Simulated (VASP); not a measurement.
# Plane-wave cutoff (eV) for one kind of calculation, compounds with C, N, O or F against materials without C, N, O and F

VASP 6.6.1, relaxation of the atoms. Wanted: energy within 10 meV/atom; shortest distances from each atom, periodic images included within 0.02 Å.

How a row was found: one setting at a time is tightened, the rest of the input stays as it is, and the loosest value from which all tighter runs agree with the tightest within half of the tolerance is taken.

| Material | Functional | Energy: plane-wave cutoff (eV) | Shortest distances from each atom, periodic images included: plane-wave cutoff (eV) |
|---|---|---|---|
| Se (P1) | rSCAN | 210 | ≤ 190 |
| CdSe (P1) | RPBE | 320 | ≤ 250 |
| CdSe (P1) | r2SCAN | 320 | ≤ 250 |
| P (P1) | PBEsol | 330 | ≤ 230 |
| SiO₂ (P1) | RPBE | 460 | ≤ 360 |
| SnO₂ (P1) | PBEsol | 460 | ≤ 360 |

A ≤ means that even the loosest run tried was enough; a > means that the value before the tightest run was still off, so the need isn't settled.

Which value would you start from for AlN (P1)?

Its own series gives Energy: plane-wave cutoff (eV): 460; Shortest distances from each atom, periodic images included: plane-wave cutoff (eV): ≤ 360. That lies within the range of the other compounds with C, N, O or F in the table (460 to 460 eV for the energy).

Space groups are those of the cells as run; some cells were distorted on purpose.

Wall time of the runs: PBEsol relaxation (2 runs, 4 to 6 atoms), 22 to 26 min each on 2 to 8 MPI ranks; RPBE relaxation (2 runs, 4 to 9 atoms), 21 to 45 min each on 4 to 8 MPI ranks; r2SCAN relaxation (4 atoms), 2.6 h on 2 MPI ranks; rSCAN relaxation (2 runs, 3 to 4 atoms), 27 min to 5 h each on 1 to 4 MPI ranks. They ran on various AMD EPYC and Intel Xeon processors. This isn't a like-for-like benchmark. The hosts were shared, so the times are rough.
